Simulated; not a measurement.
# AgI (Iodargyrite) (P6_3mc): a series of runs

Runs on AgI (Iodargyrite). Level: PBE. Tasks: single point, equation of state.

Program: an electronic-structure code. These are calculated values, not measurements. Logs are shortened: lines on timing, memory, paths and dates and some standing lists are left out, and cuts for length are marked.

### 1 The structure

Symmetry: P6_3mc, No. 186, hexagonal system. The conventional cell has a = 4.590 Å, b = 4.590 Å, c = 7.520 Å, α = 90.00°, β = 90.00°, γ = 120.00°. Around I (site symmetry 3m) lie 4 Ag at 2.78 to 2.82 Å. Ag (site symmetry 3m) has 4 I at 2.78 to 2.82 Å as nearest neighbours.

### 2 Single point, PBE, 32.24 Å³/atom (volume scaled by 0.94)

Input file input.yaml:

```yaml
crystal:
  lattice:
    - [4.496300239, 0.0, 0.0]
    - [-2.2481501195, 3.89391023, 0.0]
    - [0.0, 0.0, 7.3664875375]
  atoms:
    - { symbol: I, position: [0.3333333333, 0.6666666667, 0.5] }
    - { symbol: I, position: [0.6666666667, 0.3333333333, 0.0] }
    - { symbol: Ag, position: [0.3333333333, 0.6666666667, 0.13] }
    - { symbol: Ag, position: [0.6666666667, 0.3333333333, 0.63] }
hamiltonian:
  xc: pbe
  pseudopotentials: { kind: paw }
kpoints:
  mp_grid: { grid: [7, 7, 4] }
scf:
  occupations: { method: fermi_dirac, width: 0.05 }
output:
  forces: true
  stress: true
  eigenvalues: true
```

Potentials or basis: built-in PAW.

Command:

```
$ dft run input.yaml --threads 2 --pin off --max-ram 5632MiB --backend cpu --events-out ev --progress --plain --runs-dir out
```

Standard output:

```text
Warning: RAYON_NUM_THREADS=2 ignored (pool sized by the plan → 2); use --threads N
Engine: dft, x86_64-unknown-linux-gnu
Pseudopotentials: kind: paw
Pseudopotential: I, paw, valence charge 17, recommended cutoff 420 eV (normal), I.paw
Pseudopotential: Ag, paw, valence charge 19, recommended cutoff 420 eV (normal), Ag.paw
Functional definition: PBE
  parameter kappa = 0.804
  parameter beta = 0.06672455060314922
  exchange = pbe_x(kappa = kappa, mu = beta*pi^2/3)
  correlation = pbe_c(beta = beta)
Crystal: 4 atoms, lattice volume = 128.974 Å³
Basis set: ecut = 420 eV, 2539 PW (Γ), exchange–correlation on 64×64×100 points (8 copies of the dense FFT grid, shifted against one another)
Bands: 44, of which v1, the nominal top of the filled ones, is band 36 counted from 1 (35 counted from 0)
Symmetry: 12 space group operations
Space group: P63mc (ITA 186), of the structure as read, at distance tolerance 5.1e-5 Å
k-points: 24 of 196 (time reversal used)
Non-local potential: I, projectors of the file, l = 0: 2, l = 1: 2, l = 2: 2, l = 3: 2
Non-local potential: Ag, projectors of the file, l = 0: 3, l = 1: 2, l = 2: 2, l = 3: 1
PAW form: soft (Blöchl's): semilocal exchange-correlation on the pseudo side does not see the compensation charge
PAW one-centre angular grid: I, 590 points (default); XC on 64 Gauss nodes
PAW one-centre angular grid: Ag, 590 points (default); XC on 64 Gauss nodes
Initial density: superposition of atomic densities (neutral atoms: chi_scale 0, normalization atom), corrected by the library's trained network
Initial wavefunctions: pseudopotential atomic-orbital guess
Functional: x = pbe(κ = 0.804, μ = 0.2195149727645171), c = pbe(β = 0.06672455060314922)
SCF iter   1: F=—  HF=-30207.807495 eV  |F-HF|=—  |Δ(HF+E_count)|=         —  Δρ=9.48e-4  dr2=1.78e-3  ethr=1.77e-3  ⟨swp⟩=8.1  Hψ=4684  notcnv=0  defer=13
preconditioner: auto → Resta (q_TF=auto, 2.476 Å⁻¹)  ε∞=4.9  [insulator: Δε(μ)=1.381 eV  Ē_g=9.914 eV  σ=0.050 eV  W_gap=1.00  n_scr=34 (ndim 8)  ℏωp=19.6 eV  f_vac=0.201  D(μ)=0.00/eV (n_scr^D=0)  ε∞_Penn≈4.9]
SCF iter   2: F=—  HF=-30207.808364 eV  |F-HF|=—  |Δ(HF+E_count)|=   8.69e-4  Δρ=6.25e-4  dr2=7.28e-4  ethr=2.47e-6  ⟨swp⟩=3.0  Hψ=1760  notcnv=0  defer=24
SCF iter   3: F=—  HF=-30207.808363 eV  |F-HF|=—  |Δ(HF+E_count)|=   1.70e-6  Δρ=2.41e-4  dr2=1.32e-4  ethr=1.01e-6  ⟨swp⟩=2.0  Hψ=1376  notcnv=0  defer=9
automatic band count: iteration 3 solves 43 bands in place of 44: the levels show a gap, and the empty bands left out lie too high to hold charge; the band table lists the bands solved (type scf.n_extra_bands for more)
SCF iter   4: F=—  HF=-30207.808426 eV  |F-HF|=—  |Δ(HF+E_count)|=   6.35e-5  Δρ=8.13e-5  dr2=9.15e-6  ethr=1.84e-7  ⟨swp⟩=2.0  Hψ=1420  notcnv=0  defer=9
SCF iter   5: F=—  HF=-30207.808468 eV  |F-HF|=—  |Δ(HF+E_count)|=   4.15e-5  Δρ=3.25e-5  dr2=2.14e-6  ethr=1.27e-8  ⟨swp⟩=2.0  Hψ=1379  notcnv=0  defer=9
SCF iter   6: F=—  HF=-30207.808472 eV  |F-HF|=—  |Δ(HF+E_count)|=   4.45e-6  Δρ=7.92e-6  dr2=1.09e-7  ethr=2.98e-9  ⟨swp⟩=2.0  Hψ=1420  notcnv=0  defer=9
SCF iter   7: F=-30207.808472 eV  HF=-30207.808472 eV  |F-HF|=1.86e-8  |Δ(HF+E_count)|=   1.79e-7  Δρ=4.01e-6  dr2=2.48e-8  ethr=1.39e-10  ⟨swp⟩=10.0  Hψ=4456  notcnv=0
SCF 1 converged in 7 iterations: F = -30207.808472 eV  dr2 = 2.48e-8
SCF converged after 7 iterations
Free energy (F): -30207.808472 eV
Harris-Foulkes:  -30207.808472 eV  (|F-HF|=1.86e-8)
Internal energy: -30207.808472 eV  (E = F + TS)
E sigma→0 (E₀):  -30207.808472 eV
Entropy (-TS):   -0.000000 eV (-0.000 meV/atom)
Fermi energy:    8.442790 eV
--- Per-component energies (eV) ---
  E_band       = -1511.426806
  E_kinetic    = 1436.306222
  E_local      = -10775.834176  (includes V_loc(G=0)·N_el)
  E_nonlocal   = -16.433164
  E_hartree    = 5117.077027
  E_xc         = -624.563633
  E_vxc        = -725.274340  (∫ρ·V_xc dr)
  E_paw        = -17441.903551  (= ΣΔE_a)
  E_vpaw       = -1664.359472  (= ΣTr[D̂ρ^β])
  E_aug_tail   = 0.000632  (compensation charges beyond the density's cutoff)
  E_ewald      = -7902.457829
  E_smearing   = -0.000000  (= −TS)
  E_closure    = -0.000000  (closes the sum)
  Σ components = -30207.808472   (vs F -30207.808472, Δ=0.00e0)
--- Forces (eV/Å), atoms counted from 1 ---
  atom   1  I     -0.00000000    -0.00000000     0.10441579
  atom   2  I      0.00000000     0.00000000     0.10441579
  atom   3  Ag    -0.00000000    -0.00000000    -0.10437905
  atom   4  Ag    -0.00000000     0.00000000    -0.10437905
  max |Σ_I F_I| component: 7.35e-5 eV/Å
--- Stress (GPa, compression-positive) ---
        4.051713       0.000000       0.000000
        0.000000       4.051713       0.000000
        0.000000       0.000000       5.000682
  P = ⅓ Tr σ = 4.3680 GPa (43.680 kbar)
--- Band table (eV; the first three rows and the last of 24) ---
  k-point 0: bands = ["-83.0891", "-83.0891", "-46.6123", "-46.6122", "-46.6029", "-46.6029", "-46.6029", "-46.6029", "-37.3105", "-37.3100", "-37.3053", "-37.3053", "-37.3052", "-37.3052", "-37.2990", "-37.2990", "-37.2990", "-37.2990", "-5.4327", "-5.0827", "3.0983", "3.1397", "3.1796", "3.1796", "3.3561", "3.3561", "4.3263", "4.3263", "4.4287", "4.4287", "4.5265", "6.8814", "6.8814", "7.6781", "7.7214", "7.7214", "9.1048", "10.3743", "13.4027", "13.4027", "13.5380", "14.3810", "14.3810"]
  k-point 1: bands = ["-83.0891", "-83.0891", "-46.6123", "-46.6122", "-46.6029", "-46.6029", "-46.6029", "-46.6029", "-37.3104", "-37.3101", "-37.3053", "-37.3053", "-37.3052", "-37.3052", "-37.2990", "-37.2990", "-37.2990", "-37.2990", "-5.3839", "-5.1365", "3.0508", "3.0565", "3.1993", "3.1993", "3.3230", "3.3230", "4.3462", "4.3462", "4.4199", "4.4199", "4.9468", "6.9527", "6.9966", "6.9966", "7.5894", "7.5894", "9.8112", "10.4282", "13.2046", "13.4778", "13.4778", "14.1413", "14.1413"]
  k-point 2: bands = ["-83.0891", "-83.0891", "-46.6122", "-46.6122", "-46.6029", "-46.6029", "-46.6029", "-46.6029", "-37.3102", "-37.3102", "-37.3053", "-37.3053", "-37.3053", "-37.3053", "-37.2990", "-37.2990", "-37.2990", "-37.2990", "-5.2626", "-5.2626", "3.0011", "3.0011", "3.2546", "3.2546", "3.2546", "3.2546", "4.3884", "4.3884", "4.3884", "4.3884", "5.8759", "5.8759", "7.2848", "7.2848", "7.2848", "7.2848", "10.4291", "10.4291", "13.3998", "13.3998", "13.7379", "13.7379", "13.7379"]
  k-point 23: bands = ["-83.0891", "-83.0891", "-46.6122", "-46.6122", "-46.6030", "-46.6030", "-46.6030", "-46.6030", "-37.3101", "-37.3101", "-37.3055", "-37.3055", "-37.3053", "-37.3053", "-37.2990", "-37.2990", "-37.2989", "-37.2989", "-5.0089", "-5.0089", "3.0555", "3.0555", "3.3316", "3.3316", "3.5889", "3.5889", "4.3494", "4.3494", "4.5705", "4.5705", "4.7800", "4.7800", "5.6930", "5.6930", "6.4496", "6.4496", "11.6286", "11.6286", "13.2503", "13.2503", "13.7587", "13.7587", "15.3554"]
```

Wall time 6.2 s (2 threads of Intel Xeon at 2.70GHz, shared host); peak memory 0.44 GiB.

Results:

| Item | Value |
| --- | --- |
| Free energy | -30207.8085 eV |
| Pressure | 4.4 GPa |
| Largest force | 0.104 eV/Å |
| Band gap on the k mesh | 1.38 eV, direct |

Caveat: odd divisions of the mesh miss points on the zone boundary, where band edges often lie, so the gap on the mesh can be too wide; spin-orbit coupling is left out, which moves the levels of the heavy elements.

### 3 Single point, PBE, 32.93 Å³/atom (volume scaled by 0.96)

input.yaml, as its differences from that of step 2:

```diff
@@ -2,5 +2,5 @@
   lattice:
-    - [4.496300239, 0.0, 0.0]
-    - [-2.2481501195, 3.89391023, 0.0]
-    - [0.0, 0.0, 7.3664875375]
+    - [4.5279653685, 0.0, 0.0]
+    - [-2.2639826842, 3.9213330366, 0.0]
+    - [0.0, 0.0, 7.4183659196]
   atoms:
```

Potentials or basis: built-in PAW.

Command:

```
$ dft run input.yaml --threads 2 --pin off --max-ram 5632MiB --backend cpu --events-out ev --progress --plain --runs-dir out
```

Run time: 7.7 s. Hardware: 2 threads of Intel Xeon at 2.70GHz, shared host; peak memory 0.44 GiB.

Results (log left out):

```yaml
Free_energy: -30207.8750 eV
Pressure: 3.4 GPa
Largest_force: 0.096 eV/Å
Band_gap_on_the_k_mesh: 1.38 eV, direct
```

Caveat: odd divisions of the mesh miss points on the zone boundary, where band edges often lie, so the gap on the mesh can be too wide; spin-orbit coupling is left out, which moves the levels of the heavy elements.

### 4 Single point, PBE, 33.62 Å³/atom (volume scaled by 0.98)

input.yaml, as its differences from that of step 3:

```diff
@@ -2,5 +2,5 @@
   lattice:
-    - [4.5279653685, 0.0, 0.0]
-    - [-2.2639826842, 3.9213330366, 0.0]
-    - [0.0, 0.0, 7.4183659196]
+    - [4.5591937027, 0.0, 0.0]
+    - [-2.2795968513, 3.9483775673, 0.0]
+    - [0.0, 0.0, 7.4695286806]
   atoms:
```

Command:

```
$ dft run input.yaml --threads 2 --pin off --max-ram 5632MiB --backend cpu --events-out ev --progress --plain --runs-dir out
```

It took 7.1 s on 2 threads of Intel Xeon at 2.70GHz, shared host; peak memory 0.45 GiB.

Results (log left out):

```yaml
Free_energy: -30207.9261 eV
Pressure: 2.6 GPa
Largest_force: 0.089 eV/Å
Band_gap_on_the_k_mesh: 1.38 eV, direct
```

Caveat: odd divisions of the mesh miss points on the zone boundary, where band edges often lie, so the gap on the mesh can be too wide; spin-orbit coupling is left out, which moves the levels of the heavy elements.

### 5 Single point, PBE, 34.30 Å³/atom

input.yaml, as its differences from that of step 4:

```diff
@@ -2,5 +2,5 @@
   lattice:
-    - [4.5591937027, 0.0, 0.0]
-    - [-2.2795968513, 3.9483775673, 0.0]
-    - [0.0, 0.0, 7.4695286806]
+    - [4.59, 0.0, 0.0]
+    - [-2.295, 3.9750566034, 0.0]
+    - [0.0, 0.0, 7.52]
   atoms:
```

Command:

```
$ dft run input.yaml --threads 2 --pin off --max-ram 5632MiB --backend cpu --events-out ev --progress --plain --runs-dir out
```

Wall time 6.9 s (2 threads of Intel Xeon at 2.70GHz, shared host); peak memory 0.45 GiB.

It converged, with:

* Free energy: -30207.9637 eV
* Pressure: 1.8 GPa
* Largest force: 0.082 eV/Å
* Band gap on the k mesh: 1.38 eV, direct

Caveat: odd divisions of the mesh miss points on the zone boundary, where band edges often lie, so the gap on the mesh can be too wide; spin-orbit coupling is left out, which moves the levels of the heavy elements.

### 6 Single point, PBE, 34.99 Å³/atom (volume scaled by 1.02)

input.yaml, as its differences from that of step 5:

```diff
@@ -2,5 +2,5 @@
   lattice:
-    - [4.59, 0.0, 0.0]
-    - [-2.295, 3.9750566034, 0.0]
-    - [0.0, 0.0, 7.52]
+    - [4.6203982369, 0.0, 0.0]
+    - [-2.3101991184, 4.0013822488, 0.0]
+    - [0.0, 0.0, 7.5698027759]
   atoms:
```

Potentials or basis: built-in PAW.

Command:

```
$ dft run input.yaml --threads 2 --pin off --max-ram 5632MiB --backend cpu --events-out ev --progress --plain --runs-dir out
```

It took 8.5 s on 2 threads of Intel Xeon at 2.70GHz, shared host; peak memory 0.45 GiB.

The run converged. Its results:

```yaml
Free_energy: -30207.9891 eV
Pressure: 1.2 GPa
Largest_force: 0.076 eV/Å
Band_gap_on_the_k_mesh: 1.37 eV, direct
```

Caveat: odd divisions of the mesh miss points on the zone boundary, where band edges often lie, so the gap on the mesh can be too wide; spin-orbit coupling is left out, which moves the levels of the heavy elements.

### 7 Single point, PBE, 35.67 Å³/atom (volume scaled by 1.04)

input.yaml, as its differences from that of step 6:

```diff
@@ -2,5 +2,5 @@
   lattice:
-    - [4.6203982369, 0.0, 0.0]
-    - [-2.3101991184, 4.0013822488, 0.0]
-    - [0.0, 0.0, 7.5698027759]
+    - [4.6504016635, 0.0, 0.0]
+    - [-2.3252008318, 4.0273659785, 0.0]
+    - [0.0, 0.0, 7.6189587167]
   atoms:
@@ -21 +21,5 @@
   eigenvalues: true
+  write_density: true
+  write_potential: true
+  elf: true
+  volumetric_format: npy
```

Command:

```
$ dft run input.yaml --threads 2 --pin off --max-ram 5632MiB --backend cpu --events-out ev --progress --plain --runs-dir out
```

Run time: 12 s. Hardware: 2 threads of Intel Xeon at 2.70GHz, shared host; peak memory 0.47 GiB.

Results (log left out):

```
Free energy            : -30208.0038 eV
Pressure               : 0.6 GPa
Largest force          : 0.070 eV/Å
Band gap on the k mesh : 1.37 eV, direct
```

Caveat: odd divisions of the mesh miss points on the zone boundary, where band edges often lie, so the gap on the mesh can be too wide; spin-orbit coupling is left out, which moves the levels of the heavy elements.

### 8 Single point, PBE, 36.36 Å³/atom (volume scaled by 1.06)

input.yaml, as its differences from that of step 7:

```diff
@@ -2,5 +2,5 @@
   lattice:
-    - [4.6504016635, 0.0, 0.0]
-    - [-2.3252008318, 4.0273659785, 0.0]
-    - [0.0, 0.0, 7.6189587167]
+    - [4.6800228549, 0.0, 0.0]
+    - [-2.3400114275, 4.0530186827, 0.0]
+    - [0.0, 0.0, 7.6674884246]
   atoms:
```

Command:

```
$ dft run input.yaml --threads 2 --pin off --max-ram 5632MiB --backend cpu --events-out ev --progress --plain --runs-dir out
```

Run time: 14 s. Hardware: 2 threads of Intel Xeon at 2.70GHz, shared host; peak memory 0.47 GiB.

Results (log left out):

```
Free energy            : -30208.0090 eV
Pressure               : 0.0 GPa
Largest force          : 0.064 eV/Å
Band gap on the k mesh : 1.37 eV, direct
```

Caveat: odd divisions of the mesh miss points on the zone boundary, where band edges often lie, so the gap on the mesh can be too wide; spin-orbit coupling is left out, which moves the levels of the heavy elements.

### 9 Equation of state, PBE

Potentials or basis: built-in PAW.

No new run: the results of the series are fitted here.

What came out:

- Equilibrium volume: 36.43 Å³/atom (rough: see the caveat)
- Bulk modulus at fixed shape and positions: 26 GPa (rough)

Energy against volume, from the lowest point:
```tsv
volume (Å³/atom)	energy (meV/atom)
32.243	50.14
32.929	33.51
33.616	20.73
34.302	11.34
34.988	4.98
35.674	1.30
36.360	0.00
```

Caveat: the minimum lies near or beyond the end of the volumes run; the cell was scaled at fixed shape and fractional positions, which overstates the stiffness of a crystal with free parameters, most of all of layers and chains.
